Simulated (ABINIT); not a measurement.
# AlP (F-43m) in ABINIT: notebook

One crystal, AlP, is run at these levels: TB-mBJ, LDA, PBEsol; tasks: band structure, equation of state.

All numbers are computed with ABINIT 10.8.3 (patched build); they aren't measurements. Logs are shortened: lines on timing, memory, paths and dates and some standing lists are left out, and cuts for length are marked. The log counts tension as positive stress, the text compression.

**Experimental background.**

From a printed reference work, data compilation, for a bulk crystal of AlP at 4.2 K: band gap 2.505 eV (indirect).

How close the calculation comes is told below.

## 1. The crystal as given

The structure is cubic, space group F-43m (No. 216). Conventional cell: a = 5.451 Å, b = 5.451 Å, c = 5.451 Å, α = 90.00°, β = 90.00°, γ = 90.00°. P (site symmetry -43m) is surrounded by 4 Al at 2.36 Å. Al (site symmetry -43m) has 4 P at 2.36 Å as nearest neighbours.

## 2. Band structure, TB-mBJ

run.abi

```
# Datasets: ground state, then fixed potential
ndtset 2

# Pseudopotentials
pp_dirpath "./"
pseudos "P.LDA_PW-JTH.xml, Al.LDA_PW-JTH.xml"

# Structure
acell 3*1.0 Angstrom
rprim
     0.0000000000     2.7255000000     2.7255000000
     2.7255000000     0.0000000000     2.7255000000
     2.7255000000     2.7255000000     0.0000000000
ntypat 2
znucl 15 13
natom 2
typat 1 2
xred
     0.7500000000     0.7500000000     0.7500000000
     0.0000000000     0.0000000000     0.0000000000

# Plane-wave basis
ecut 24.0
pawecutdg 46.0

# Exchange and correlation
ixc -208012
usekden 1
pawxcdev 0

# Bands and occupations
occopt 3
tsmear 0.05 eV

# SCF cycle
nstep 100
diemix 0.3
optforces 0
optstress 0

# Output
iomode 3
prtwf 0
prteig 0
prtebands 0
prtden1 1
prtkden1 1
prtvha1 1
prtvclmb1 1
prtpot1 1

# Dataset 1
kptopt1 1
ngkpt1 8 8 8
nshiftk1 1
shiftk1 0.0 0.0 0.0
nband1 8
tolvrs1 1.0e-7

# Dataset 2: bands along G-X-W-K-G-L-U-W-L-K
iscf2 -2
getden2 1
getkden2 1
nband2 14
nbdbuf2 4
tolwfr2 1.0e-11
kptopt2 -9
ndivsm2 6
prteig2 1
kptbounds2
     0.0000000000     0.0000000000     0.0000000000
     0.5000000000     0.0000000000     0.5000000000
     0.5000000000     0.2500000000     0.7500000000
     0.3750000000     0.3750000000     0.7500000000
     0.0000000000     0.0000000000     0.0000000000
     0.5000000000     0.5000000000     0.5000000000
     0.6250000000     0.2500000000     0.6250000000
     0.5000000000     0.2500000000     0.7500000000
     0.5000000000     0.5000000000     0.5000000000
     0.3750000000     0.3750000000     0.7500000000
```

Potentials or basis: JTH PAW LDA v2.0.

Run with:

```
abinit run.abi > log 2>&1
```

run.abo:

```text
.Version 10.8.3 of ABINIT
 DATASET    1 : space group F-4 3 m (#216); Bravais cF (face-center cubic)
================================================================================
 Values of the parameters that define the memory need for DATASET  1.
     intxc =       0    ionmov =       0      iscf =       7    lmnmax =       8
     lnmax =       4     mgfft =      36  mpssoang =       2    mqgrid =    3001
     natom =       2  nloc_mem =       2    nspden =       1   nspinor =       1
    nsppol =       1      nsym =      24    n1xccc =       1    ntypat =       2
    occopt =       3   xclevel =       2
       mpw =        1543          nfft =       46656          nkpt =          29
 PAW method is used; the additional fine FFT grid is defined by:
   mgfftf=        48    nfftf =    110592
================================================================================
================================================================================

 DATASET    2 : space group F-4 3 m (#216); Bravais cF (face-center cubic)
================================================================================
 Values of the parameters that define the memory need for DATASET  2.
     intxc =       0    ionmov =       0      iscf =      -2    lmnmax =       8
     lnmax =       4     mgfft =      36  mpssoang =       2    mqgrid =    3001
     natom =       2  nloc_mem =       2    nspden =       1   nspinor =       1
    nsppol =       1      nsym =      24    n1xccc =       1    ntypat =       2
    occopt =       3   xclevel =       2
       mpw =        1554          nfft =       46656          nkpt =         103
 PAW method is used; the additional fine FFT grid is defined by:
   mgfftf=        48    nfftf =    110592
================================================================================
================================================================================

--------------------------------------------------------------------------------
------------- Echo of variables that govern the present computation ------------
--------------------------------------------------------------------------------
 -outvars: echo values of preprocessed input variables --------
            acell      1.8897261259E+00  1.8897261259E+00  1.8897261259E+00 Bohr
              amu      3.09737620E+01  2.69815390E+01
           diemix      3.00000000E-01
             ecut      2.40000000E+01 Hartree
           getden1          0
           getden2          1
          getkden1          0
          getkden2          1
             iscf1          7
             iscf2         -2
                       outvar_i_n : Printing only first  50 k-points.
              ixc     -208012
           jdtset        1    2
                       outvar_i_n : Printing only first  50 k-points.
           kptopt1          1
           kptopt2         -9
         kptrlatt        8    0    0      0    8    0      0    0    8
          kptrlen1     5.82706736E+01
[... 950 lines left out ...]

================================================================================

 ----iterations are completed or convergence reached----

 Mean square residual over all n,k,spin=   40.031E-13; max=  99.382E-13
 reduced coordinates (array xred) for    2 atoms
       0.750000000000      0.750000000000      0.750000000000
       0.000000000000      0.000000000000      0.000000000000

 cartesian coordinates (angstrom) at end:
    1      4.08825000000000     4.08825000000000     4.08825000000000
    2      0.00000000000000     0.00000000000000     0.00000000000000
 length scales=  1.889726125908  1.889726125908  1.889726125908 bohr
              =  1.000000000000  1.000000000000  1.000000000000 angstroms
 Eigenvalues (hartree) for nkpt= 103  k points:
 kpt#   1, nband= 14, wtk=  1.00000, kpt=  0.0000  0.0000  0.0000 (reduced coord)
  -0.22903    0.19140    0.19140    0.19140    0.34868    0.38008    0.38008    0.38008
   0.54154    0.54154    0.59912    0.67885    0.67885    0.67885
 kpt#   2, nband= 14, wtk=  1.00000, kpt=  0.0294  0.0000  0.0294 (reduced coord)
  -0.22856    0.18884    0.19033    0.19033    0.35144    0.37866    0.38184    0.38184
   0.53714    0.54214    0.60153    0.67987    0.67987    0.68181
 kpt#   3, nband= 14, wtk=  1.00000, kpt=  0.0588  0.0000  0.0588 (reduced coord)
  -0.22716    0.18170    0.18725    0.18725    0.35909    0.37461    0.38697    0.38697
   0.52556    0.54393    0.60861    0.68295    0.68295    0.68936
 kpt#   4, nband= 14, wtk=  1.00000, kpt=  0.0882  0.0000  0.0882 (reduced coord)
  -0.22485    0.17113    0.18253    0.18253    0.36821    0.37022    0.39513    0.39513
   0.51023    0.54692    0.61990    0.68806    0.68806    0.69912
 kpt#   5, nband= 14, wtk=  1.00000, kpt=  0.1176  0.0000  0.1176 (reduced coord)
  -0.22163    0.15832    0.17660    0.17660    0.36070    0.38194    0.40583    0.40583
   0.49477    0.55109    0.63474    0.69520    0.69520    0.70968
 kpt#   6, nband= 14, wtk=  1.00000, kpt=  0.1471  0.0000  0.1471 (reduced coord)
  -0.21754    0.14415    0.16993    0.16993    0.35212    0.39145    0.41861    0.41861
[... 278 lines left out ...]
  -0.15691    0.00897    0.09485    0.14415    0.33268    0.42790    0.45530    0.49359
   0.58807    0.59175    0.70271    0.76712    0.77017    0.86433
 kpt# 100, nband= 14, wtk=  1.00000, kpt=  0.4125  0.4125  0.6750 (reduced coord)
  -0.15352    0.01202    0.08304    0.13970    0.32532    0.43878    0.47483    0.48684
   0.58043    0.58484    0.73011    0.78052    0.78517    0.87722
 kpt# 101, nband= 14, wtk=  1.00000, kpt=  0.4000  0.4000  0.7000 (reduced coord)
  -0.15034    0.01391    0.07474    0.13562    0.31858    0.43281    0.49551    0.49828
   0.57449    0.57782    0.75977    0.79187    0.79863    0.86931
 kpt# 102, nband= 14, wtk=  1.00000, kpt=  0.3875  0.3875  0.7250 (reduced coord)
  -0.14777    0.01402    0.07109    0.13207    0.31286    0.41840    0.51570    0.51832
   0.57163    0.57245    0.78101    0.80760    0.80865    0.85620
 kpt# 103, nband= 14, wtk=  1.00000, kpt=  0.3750  0.3750  0.7500 (reduced coord)
  -0.14625    0.01277    0.07216    0.12917    0.30835    0.40264    0.53109    0.53522
   0.57361    0.57592    0.78003    0.80691    0.83230    0.84692

== END DATASET(S) ==============================================================
================================================================================

 -outvars: echo values of variables after computation  --------
            acell      1.8897261259E+00  1.8897261259E+00  1.8897261259E+00 Bohr
           etotal1    -6.0644972921E+00
            fcart1     9.9999999999E+99  9.9999999999E+99  9.9999999999E+99
                       9.9999999999E+99  9.9999999999E+99  9.9999999999E+99
            rprim      0.0000000000E+00  2.7255000000E+00  2.7255000000E+00
                       2.7255000000E+00  0.0000000000E+00  2.7255000000E+00
                       2.7255000000E+00  2.7255000000E+00  0.0000000000E+00
           strten1     9.9999999999E+99  9.9999999999E+99  9.9999999999E+99
                       9.9999999999E+99  9.9999999999E+99  9.9999999999E+99
           xangst      4.0882500000E+00  4.0882500000E+00  4.0882500000E+00
                       0.0000000000E+00  0.0000000000E+00  0.0000000000E+00
             xred      7.5000000000E-01  7.5000000000E-01  7.5000000000E-01
                       0.0000000000E+00  0.0000000000E+00  0.0000000000E+00
 Calculation completed.
```

It took 4.5 min on 1 thread of Arm Neoverse V1, shared host; peak memory 0.17 GiB.

Results:

```
Band gap on the k mesh                                : 2.38 eV, indirect (least direct gap 4.28 eV)
Band gap along the path                               : 2.38 eV, indirect (least direct gap 4.28 eV)
Valence electrons inside the program's atomic spheres : P 1.57; Al 0.74
```

Levels at the corners of the path, in eV from the valence-band top:
```
point  band 2  band 3  band 4  band 5  band 6  band 7
    Γ    0.00    0.00    0.00    4.28    5.13    5.13
    X   -5.13   -2.06   -2.06    2.38    3.14   12.19
    W   -4.76   -3.02   -2.65    5.00    6.63    6.67
    K   -4.86   -3.24   -1.69    3.18    5.75    9.24
    Γ    0.00    0.00    0.00    4.28    5.13    5.13
    L   -5.32   -0.76   -0.76    3.56    5.48    5.48
    U   -4.86   -3.24   -1.69    3.18    5.75    9.24
    W   -4.76   -3.02   -2.65    5.00    6.63    6.67
    L   -5.32   -0.76   -0.76    3.56    5.48    5.48
    K   -4.86   -3.24   -1.69    3.18    5.75    9.24
```

Caveat: the constant c of TB-mBJ comes from the pseudo density here, which moves gaps by up to 0.3 eV between sets of potentials; the PAW data sets were made with another functional, which shifts forces and pressure a little.

## 3. Equation of state, LDA

run.abi

```
# Datasets: one volume each
ndtset 7
getwfk -1
scalecart1 3*0.9795861087
scalecart2 3*0.9864848297
scalecart3 3*0.9932883884
scalecart4 3*1.0000000000
scalecart5 3*1.0066227096
scalecart6 3*1.0131594038
scalecart7 3*1.0196128224

# Pseudopotentials
pp_dirpath "./"
pseudos "P.LDA_PW-JTH.xml, Al.LDA_PW-JTH.xml"

# Structure
acell 3*1.0 Angstrom
rprim
     0.0000000000     2.7255000000     2.7255000000
     2.7255000000     0.0000000000     2.7255000000
     2.7255000000     2.7255000000     0.0000000000
ntypat 2
znucl 15 13
natom 2
typat 1 2
xred
     0.7500000000     0.7500000000     0.7500000000
     0.0000000000     0.0000000000     0.0000000000

# Plane-wave basis
ecut 20.0
pawecutdg 40.0

# k points
kptopt 1
ngkpt 8 8 8
nshiftk 1
shiftk 0.0 0.0 0.0

# Exchange and correlation
ixc 7

# Bands and occupations
nband 8
occopt 3
tsmear 0.05 eV

# SCF cycle
nstep 100
tolvrs 1.0e-9

# Output
iomode 3
prtwf 1
prtden 0
prteig 0
prtebands 0
```

Potentials or basis: JTH PAW LDA v2.0.

Run with:

```
abinit run.abi > log 2>&1
```

Wall time 40 s (1 thread of Arm Neoverse V1, shared host); peak memory 0.11 GiB.

It converged, with:

| Item | Value |
| --- | --- |
| Equilibrium volume | 20.04 Å³/atom |
| Bulk modulus | 90 GPa |
| Pressure derivative of the bulk modulus | 4.1 |

Energy against volume, from the lowest point:
```tsv
volume (Å³/atom)	energy (meV/atom)
19.031	15.10
19.436	4.86
19.841	0.00
20.246	0.00
20.651	4.38
21.056	12.71
21.461	24.59
```

Caveat: pressures at fixed basis lie under the slope of the energies.

## 4. Equation of state, PBEsol

Edit run.abi of step 3 so:

```diff
@@ -13,3 +13,3 @@
 pp_dirpath "./"
-pseudos "P.LDA_PW-JTH.xml, Al.LDA_PW-JTH.xml"
+pseudos "P.GGA_PBE-JTH.xml, Al.GGA_PBE-JTH.xml"
 
@@ -32,2 +32,3 @@
 pawecutdg 40.0
+pawxcdev 0
 
@@ -40,3 +41,3 @@
 # Exchange and correlation
-ixc 7
+ixc -116133
```

Potentials or basis: JTH PAW PBE v2.0.

Run with:

```
abinit run.abi > log 2>&1
```

Run time: 73 s. Hardware: 1 thread of Arm Neoverse V1, shared host; peak memory 0.13 GiB.

It converged, with:

- Equilibrium volume: 20.52 Å³/atom
- Bulk modulus: 87 GPa
- Pressure derivative of the bulk modulus: 4.1

Energy against volume, from the lowest point:
| volume (Å³/atom) | energy (meV/atom) |
| --- | --- |
| 19.031 | 33.13 |
| 19.436 | 16.85 |
| 19.841 | 6.25 |
| 20.246 | 0.80 |
| 20.651 | 0.00 |
| 21.056 | 3.41 |
| 21.461 | 10.61 |

Caveat: pressures at fixed basis lie under the slope of the energies; the PAW data sets were made with another functional, which shifts forces and pressure a little. Zero-point motion and thermal expansion aren't in these numbers.

## 5. Overview

| task | level | potentials or basis | cutoff (eV) | fine-grid cutoff | V0 of scaled cells (Å³/atom) | B0 (GPa) |
| --- | --- | --- | --- | --- | --- | --- |
| band structure | TB-mBJ | JTH PAW LDA v2.0 | 653 | 1251.72 eV | - | - |
| equation of state | LDA | JTH PAW LDA v2.0 | 544 | 1088.46 eV | 20.04 | 90 |
| equation of state | PBEsol | JTH PAW PBE v2.0 | 544 | 1088.46 eV | 20.52 | 87 |

Alike in all rows: no spin polarisation; cell as given; k mesh 8 × 8 × 8; smearing fermi-dirac 0.05 eV.

Caveats: the PAW data sets were made with another functional, which shifts forces and pressure a little (some runs); pressures at fixed basis lie under the slope of the energies (some runs); the constant c of TB-mBJ comes from the pseudo density here, which moves gaps by up to 0.3 eV between sets of potentials (some runs).

Total energies depend on the potentials used, so only differences within one code and one set of settings carry meaning.

## 6. How close it comes

Step 2. Measured gap of AlP: 2.505 eV (indirect; 4.2 K; a printed reference work, data compilation). This calculation gives 2.38 eV (-0.13 eV). The value is that of TB-mBJ, without temperature or zero-point motion.
